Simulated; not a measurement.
# SnS (Fm-3m): a series of runs

One crystal, SnS, is run at these levels: revPBE, BLYP, PBE; tasks: relaxation of cell and atoms, single point.

Program: an electronic-structure code. These are calculated values, not measurements. Logs are shortened: lines on timing, memory, paths and dates and some standing lists are left out, and cuts for length are marked.

### Step 1. The crystal as given

The structure is cubic, space group Fm-3m (No. 225). The conventional cell has a = 5.800 Å, b = 5.800 Å, c = 5.800 Å, α = 90.00°, β = 90.00°, γ = 90.00°. Sn (site symmetry m-3m) is surrounded by 6 S at 2.90 Å. Around S (site symmetry m-3m) lie 6 Sn at 2.90 Å.

Measurements of this composition are mostly on another form, of space group No. 62.

### Step 2. Relaxation of cell and atoms, revPBE

input.yaml

```yaml
crystal:
  lattice:
    - [0.0, 2.9, 2.9]
    - [2.9, 0.0, 2.9]
    - [2.9, 2.9, 0.0]
  atoms:
    - { symbol: Sn, position: [0.5, 0.5, 0.5] }
    - { symbol: S, position: [0.0, 0.0, 0.0] }
hamiltonian:
  xc: revpbe
  pseudopotentials: { kind: paw }
kpoints:
  mp_grid: { grid: [8, 8, 8] }
scf:
  occupations: { method: fermi_dirac, width: 0.05 }
output:
  forces: true
  stress: true
  eigenvalues: true
relax:
  f_tol: 0.01
  max_steps: 40
  cell: { stress_tol: 0.05 }
```

Potentials or basis: built-in PAW.

Started as:

```bash
dft run input.yaml --threads 2 --pin off --max-ram 5632MiB --backend cpu --events-out ev --progress --plain --runs-dir out
```

What it wrote:

```text
Warning: RAYON_NUM_THREADS=2 ignored (pool sized by the plan → 2); use --threads N
Engine: dft, aarch64-unknown-linux-gnu
Pseudopotentials: kind: paw
Pseudopotential: Sn, paw, valence charge 14, recommended cutoff 420 eV (normal), Sn.paw
Pseudopotential: S, paw, valence charge 6, recommended cutoff 420 eV (normal), S.paw
Functional definition: revPBE
  parameter kappa = 1.245
  parameter beta = 0.06672455060314922
  exchange = pbe_x(kappa = kappa, mu = beta*pi^2/3)
  correlation = pbe_c(beta = beta)
Crystal: 2 atoms, lattice volume = 48.778 Å³
Basis set: ecut = 420 eV, 941 PW (Γ), exchange–correlation on 60×60×60 points (8 copies of the dense FFT grid, shifted against one another)
Bands: 14, of which v1, the nominal top of the filled ones, is band 10 counted from 1 (9 counted from 0)
Symmetry: 48 space group operations
Space group: Fm-3m (ITA 225), of the structure as read, at distance tolerance 3.7e-5 Å
k-points: 29 of 512
Non-local potential: Sn, projectors of the file, l = 0: 2, l = 1: 2, l = 2: 2, l = 3: 2
Non-local potential: S, projectors of the file, l = 0: 2, l = 1: 2, l = 2: 2
PAW form: soft (Blöchl's): semilocal exchange-correlation on the pseudo side does not see the compensation charge
PAW frozen core: Sn, regenerated for the run's functional, and the local potential with it (the file was generated under x = pbe(κ = 0.804, μ = 0.2195149727645171), c = pbe(β = 0.06672455060314922))
PAW frozen core: S, regenerated for the run's functional, and the local potential with it (the file was generated under x = pbe(κ = 0.804, μ = 0.2195149727645171), c = pbe(β = 0.06672455060314922))
PAW one-centre angular grid: Sn, 590 points (default); XC on 64 Gauss nodes
PAW one-centre angular grid: S, 110 points (default); XC on 64 Gauss nodes
Initial density: superposition of atomic densities (neutral atoms: chi_scale 0, normalization atom), corrected by the library's trained network
Initial wavefunctions: pseudopotential atomic-orbital guess
Functional: x = revpbe(κ = 1.245, μ = 0.2195149727645171), c = pbe(β = 0.06672455060314922)
SCF iter   1: F=—  HF=-6935.645457 eV  |F-HF|=—  |Δ(HF+E_count)|=         —  Δρ=2.08e-3  dr2=1.79e-3  ethr=1.77e-3  ⟨swp⟩=5.7  Hψ=2333  notcnv=0
preconditioner: auto → none  [insulator: Δε(μ)=0.595 eV  Ē_g=17.650 eV  σ=0.050 eV  W_gap=0.99  n_scr=14 (ndim 8)  ℏωp=23.8 eV  f_vac=0.000  D(μ)=0.00/eV (n_scr^D=0)  ε∞_Penn≈2.8]
SCF iter   2: F=—  HF=-6935.643951 eV  |F-HF|=—  |Δ(HF+E_count)|=   1.51e-3  Δρ=9.57e-4  dr2=5.73e-4  ethr=8.96e-6  ⟨swp⟩=2.0  Hψ=906  notcnv=0
SCF iter   3: F=—  HF=-6935.643914 eV  |F-HF|=—  |Δ(HF+E_count)|=   3.77e-5  Δρ=3.54e-4  dr2=6.91e-5  ethr=2.87e-6  ⟨swp⟩=2.7  Hψ=656  notcnv=0
SCF iter   4: F=—  HF=-6935.643917 eV  |F-HF|=—  |Δ(HF+E_count)|=   2.97e-6  Δρ=5.22e-5  dr2=1.21e-6  ethr=3.45e-7  ⟨swp⟩=2.2  Hψ=539  notcnv=0
iter 5 did not close the SCF: its close was put off for the readings that it lacked (scf_convergence_deferred on its scf_iter line)
SCF iter   5: F=-6935.643917 eV  HF=-6935.643917 eV  |F-HF|=2.54e-8  |Δ(HF+E_count)|=   5.91e-8  Δρ=9.20e-6  dr2=3.91e-8  ethr=6.06e-9  ⟨swp⟩=2.0  Hψ=696  notcnv=0
SCF iter   6: F=-6935.643917 eV  HF=-6935.643917 eV  |F-HF|=1.12e-9  |Δ(HF+E_count)|=   1.91e-9  Δρ=1.70e-6  dr2=1.47e-9  ethr=1.95e-10  ⟨swp⟩=2.3  Hψ=1362  notcnv=0
SCF 1 converged in 6 iterations: F = -6935.643917 eV  dr2 = 1.47e-9
relax step   1: F+E_penalty+E_count = -6935.64391660 eV  Δ(F+E_penalty+E_count) = +0.000e0 eV  max|allowed force component| = 2.978e-29 eV/Å  Δτ_max = 0.0000 Å  P = +2.621 GPa  Ω = 48.778 Å³  (6 SCF iters, dr2 threshold 1.00e-7 eV, accepted)
Crystal: 2 atoms, lattice volume = 52.289 Å³
Basis set: ecut = 420 eV, 965 PW (Γ), exchange–correlation on 60×60×60 points (8 copies of the dense FFT grid, shifted against one another)
Initial density: handed on by an earlier stage of this run
Initial wavefunctions: those handed on with the density
iter 1 solved again at ethr=1.77e-5 eV; its pass at ethr=3.10e-3 eV (dr2=3.54e-3 eV) is discarded
SCF iter   1: F=—  HF=-6935.658247 eV  |F-HF|=—  |Δ(HF+E_count)|=         —  Δρ=1.77e-3  dr2=3.30e-3  ethr=1.77e-5  ⟨swp⟩=1.8  Hψ=2926  notcnv=0
preconditioner: auto → none  [insulator: Δε(μ)=0.251 eV  Ē_g=17.413 eV  σ=0.050 eV  W_gap=0.85  n_scr=14 (ndim 8)  ℏωp=23.0 eV  f_vac=0.003  D(μ)=0.04/eV (n_scr^D=0)  ε∞_Penn≈2.7]
[... 21 lines left out ...]
Crystal: 2 atoms, lattice volume = 51.148 Å³
iter 1 solved again at ethr=1.75e-8 eV; its pass at ethr=3.10e-3 eV (dr2=3.51e-6 eV) is discarded
SCF iter   1: F=—  HF=-6935.662089 eV  |F-HF|=—  |Δ(HF+E_count)|=         —  Δρ=4.05e-5  dr2=1.67e-6  ethr=1.75e-8  ⟨swp⟩=2.1  Hψ=2690  notcnv=0
preconditioner: auto → none  [insulator: Δε(μ)=0.368 eV  Ē_g=17.502 eV  σ=0.050 eV  W_gap=0.95  n_scr=14 (ndim 8)  ℏωp=23.2 eV  f_vac=0.000  D(μ)=0.02/eV (n_scr^D=0)  ε∞_Penn≈2.8]
SCF iter   2: F=—  HF=-6935.662093 eV  |F-HF|=—  |Δ(HF+E_count)|=   4.60e-6  Δρ=2.03e-5  dr2=3.53e-7  ethr=8.33e-9  ⟨swp⟩=1.5  Hψ=459  notcnv=0
iter 3 did not close the SCF: its close was put off for the readings that it lacked (scf_convergence_deferred on its scf_iter line)
SCF iter   3: F=-6935.662093 eV  HF=-6935.662093 eV  |F-HF|=3.33e-10  |Δ(HF+E_count)|=   2.51e-8  Δρ=3.50e-6  dr2=5.35e-9  ethr=1.77e-9  ⟨swp⟩=2.1  Hψ=519  notcnv=0
iter 4 did not close the SCF: its close was put off for the readings that it lacked (scf_convergence_deferred on its scf_iter line)
SCF iter   4: F=-6935.662093 eV  HF=-6935.662093 eV  |F-HF|=4.17e-10  |Δ(HF+E_count)|=   1.59e-9  Δρ=7.83e-7  dr2=2.63e-10  ethr=2.68e-11  ⟨swp⟩=2.0  Hψ=696  notcnv=0
iter 5 did not close the SCF: its close was put off for the readings that it lacked (scf_convergence_deferred on its scf_iter line)
SCF iter   5: F=-6935.662093 eV  HF=-6935.662093 eV  |F-HF|=1.18e-11  |Δ(HF+E_count)|=  5.51e-10  Δρ=1.15e-7  dr2=9.53e-12  ethr=1.32e-12  ⟨swp⟩=2.0  Hψ=684  notcnv=0
SCF iter   6: F=-6935.662093 eV  HF=-6935.662093 eV  |F-HF|=0.00e0  |Δ(HF+E_count)|=  1.64e-11  Δρ=1.93e-8  dr2=1.53e-13  ethr=1.00e-12  ⟨swp⟩=1.4  Hψ=949  notcnv=0
SCF 4 converged in 6 iterations: F = -6935.662093 eV  dr2 = 1.53e-13
relax step   4: F+E_penalty+E_count = -6935.66209327 eV  Δ(F+E_penalty+E_count) = -3.618e-5 eV  max|allowed force component| = 8.704e-29 eV/Å  Δτ_max = 0.0000 Å  P = -0.003 GPa  Ω = 51.148 Å³  energy of the carried Pulay correction = -4.067e-4 eV  (6 SCF iters, dr2 threshold 1.74e-8 eV, accepted)
Initial wavefunctions: pseudopotential atomic-orbital guess (no wavefunctions were taken with the density)
iter 1 solved again at ethr=1.63e-7 eV; its pass at ethr=3.10e-3 eV (dr2=3.25e-5 eV) is discarded
SCF iter   1: F=—  HF=-6935.662485 eV  |F-HF|=—  |Δ(HF+E_count)|=         —  Δρ=4.39e-5  dr2=1.54e-7  ethr=1.63e-7  ⟨swp⟩=3.0  Hψ=3386  notcnv=0
preconditioner: auto → none  [insulator: Δε(μ)=0.368 eV  Ē_g=17.501 eV  σ=0.050 eV  W_gap=0.95  n_scr=14 (ndim 8)  ℏωp=23.2 eV  f_vac=0.000  D(μ)=0.02/eV (n_scr^D=0)  ε∞_Penn≈2.8]
SCF iter   2: F=—  HF=-6935.662491 eV  |F-HF|=—  |Δ(HF+E_count)|=   6.63e-6  Δρ=2.01e-5  dr2=3.40e-8  ethr=7.71e-10  ⟨swp⟩=2.0  Hψ=695  notcnv=0
SCF iter   3: F=—  HF=-6935.662491 eV  |F-HF|=—  |Δ(HF+E_count)|=   1.57e-7  Δρ=4.99e-6  dr2=1.69e-9  ethr=1.70e-10  ⟨swp⟩=2.2  Hψ=586  notcnv=0
SCF iter   4: F=—  HF=-6935.662491 eV  |F-HF|=—  |Δ(HF+E_count)|=   1.24e-8  Δρ=5.10e-7  dr2=6.04e-11  ethr=8.43e-12  ⟨swp⟩=2.0  Hψ=697  notcnv=0
iter 5 did not close the SCF: its close was put off for the readings that it lacked (scf_convergence_deferred on its scf_iter line)
SCF iter   5: F=-6935.662491 eV  HF=-6935.662491 eV  |F-HF|=0.00e0  |Δ(HF+E_count)|=  7.28e-11  Δρ=3.32e-8  dr2=3.33e-13  ethr=1.00e-12  ⟨swp⟩=2.0  Hψ=530  notcnv=0
SCF iter   6: F=-6935.662491 eV  HF=-6935.662491 eV  |F-HF|=2.73e-12  |Δ(HF+E_count)|=  9.09e-13  Δρ=9.39e-9  dr2=3.20e-14  ethr=1.00e-12  ⟨swp⟩=3.9  Hψ=1413  notcnv=0
SCF 5 converged in 6 iterations: F = -6935.662491 eV  dr2 = 3.20e-14
relax step   5: F+E_penalty+E_count = -6935.66249146 eV  Δ(F+E_penalty+E_count) = -3.982e-4 eV  max|allowed force component| = 2.774e-29 eV/Å  Δτ_max = 0.0000 Å  P = -0.004 GPa  Ω = 51.148 Å³  stress off target by 4.33e-3 GPa  SCF on the basis re-selected at this cell (its energy is not comparable with the rows above)  (6 SCF iters)
basis re-selected at this cell: Δ(F+E_penalty+E_count) = -3.982e-4 eV, ΔP = -0.002 GPa vs the last step (what re-selecting the basis moved, of the pressure what is left beyond the Pulay correction that the steps carried, after the strain that the cell walked since its last selection, with what the two solves' SCF thresholds leave and, on support functions, any second-order correction that the steps lacked; it is no measure of the basis error at this ecutwfc). This SCF's stress stands 4.33e-3 GPa from its target on what of the cell is left free (relax.cell.stress_tol is 5.00e-2 GPa) and its largest allowed force component is 2.77e-29 eV/Å (relax.f_tol is 1.00e-2 eV/Å): within both
SCF converged after 6 iterations
Free energy (F): -6935.662491 eV
Harris-Foulkes:  -6935.662491 eV  (|F-HF|=2.73e-12)
Internal energy: -6935.662299 eV  (E = F + TS)
E sigma→0 (E₀):  -6935.662395 eV
Entropy (-TS):   -0.000193 eV (-0.096 meV/atom)
Fermi energy:    8.387799 eV
--- Per-component energies (eV) ---
  E_band       = -111.095110
  E_kinetic    = 289.638718
  E_local      = -1091.588262  (includes V_loc(G=0)·N_el)
  E_nonlocal   = -5.332589
  E_hartree    = 615.975175
  E_xc         = -480.613445
  E_vxc        = -182.797318  (∫ρ·V_xc dr)
  E_paw        = -4740.345804  (= ΣΔE_a)
  E_vpaw       = -352.966004  (= ΣTr[D̂ρ^β])
  E_aug_tail   = 0.000001  (compensation charges beyond the density's cutoff)
  E_ewald      = -1523.387596
  E_core_change = -0.008497  (= ΣΔE_core)
  E_smearing   = -0.000193  (= −TS)
  E_closure    = -0.000000  (closes the sum)
  Σ components = -6935.662491   (vs F -6935.662491, Δ=0.00e0)
--- Forces (eV/Å), atoms counted from 1 ---
  atom   1  Sn     0.00000000    -0.00000000     0.00000000
  atom   2  S     -0.00000000     0.00000000    -0.00000000
  max |Σ_I F_I| component: 4.55e-29 eV/Å
--- Stress (GPa, compression-positive) ---
       -0.004329      -0.000000      -0.000000
       -0.000000      -0.004329      -0.000000
       -0.000000      -0.000000      -0.004329
  P = ⅓ Tr σ = -0.0043 GPa (-0.043 kbar)
--- Band table (eV; the first three rows and the last of 29) ---
  k-point 0: bands = ["-13.6135", "-13.6135", "-13.6135", "-13.6014", "-13.6014", "-5.5708", "3.1646", "5.6491", "5.6491", "5.6491", "12.7518", "12.7518", "12.7518", "14.1345"]
  k-point 1: bands = ["-13.6130", "-13.6120", "-13.6120", "-13.6017", "-13.6017", "-5.4556", "2.5530", "5.6667", "5.6667", "6.1589", "11.7628", "11.9580", "11.9580", "14.2732"]
  k-point 2: bands = ["-13.6119", "-13.6110", "-13.6110", "-13.6002", "-13.6002", "-5.1438", "1.4532", "5.7239", "5.7239", "6.9857", "10.3618", "10.7806", "10.7806", "14.5813"]
  k-point 28: bands = ["-13.6216", "-13.6070", "-13.6070", "-13.5993", "-13.5922", "-4.2530", "1.3123", "3.3440", "3.3440", "7.0272", "9.8496", "12.4893", "12.4893", "15.6456"]
--- Relaxed structure (4 steps of the walk, 4 accepted, 1 SCFs on fresh bases) ---
  F+E_penalty+E_count = -6935.66249146 eV   max|allowed force component| = 2.774e-29 eV/Å   (the final SCF, on the basis selected at the relaxed cell)
  cell:  # Å, volume = 51.1477 Å³
    - [7.101674785159891e-34, 2.9462211483733687, 2.9462211483733687]
    - [2.9462211483733687, 1.1177972382853037e-33, 2.9462211483733687]
    - [2.9462211483733687, 2.9462211483733687, 8.152595252632943e-34]
  atoms:
    - { symbol: Sn, position: [0.49999999999999994, 0.49999999999999994, 0.49999999999999994] }
    - { symbol: S, position: [-1.2452133261062707e-35, 6.917851811671582e-36, 2.3520696159844957e-35] }
```

Run time: 4.2 s. Hardware: 2 threads of Arm Neoverse V1, shared host; peak memory 0.32 GiB.

Results:

```
Free energy                            : -6935.6625 eV
Relaxed volume                         : 25.57 Å³/atom
Relaxed cell                           : a = 4.167 Å, b = 4.167 Å, c = 4.167 Å, α = 60.00°, β = 60.00°, γ = 60.00°
Space group after relaxing (to 0.05 Å) : Fm-3m (No. 225)
Energy gained by relaxing              : 9.3 meV/atom
Ionic steps                            : 5
Pressure after relaxing                : 0.0 GPa
Band gap on the k mesh                 : 0.37 eV, direct
```

Step by step:
| step | energy change (eV) | largest force (eV/Å) | volume (Å³) |
| --- | --- | --- | --- |
| 1 | 0.0000 | 0.0000 | 48.78 |
| 2 | -0.0141 | 0.0000 | 52.29 |
| 3 | -0.0181 | 0.0000 | 51.23 |
| 4 | -0.0182 | 0.0000 | 51.15 |
| 5 | -0.0186 | 0.0000 | 51.15 |

Final structure:
```
CELL_PARAMETERS angstrom
0.00000 2.94622 2.94622
2.94622 0.00000 2.94622
2.94622 2.94622 0.00000
ATOMIC_POSITIONS crystal
Sn 0.50000 0.50000 0.50000
S 0.00000 0.00000 0.00000
```

Caveat: the plane-wave basis is chosen anew once the cell has moved, so the energies of steps on either side of that aren't comparable; spin-orbit coupling is left out, which moves the levels of the heavy elements; the PAW data sets come from PBE, with cores solved anew for the run's functional, which leaves a small shift of forces and pressure. revPBE gives volumes clearly too large for solids.

[end of part 1 of 2]
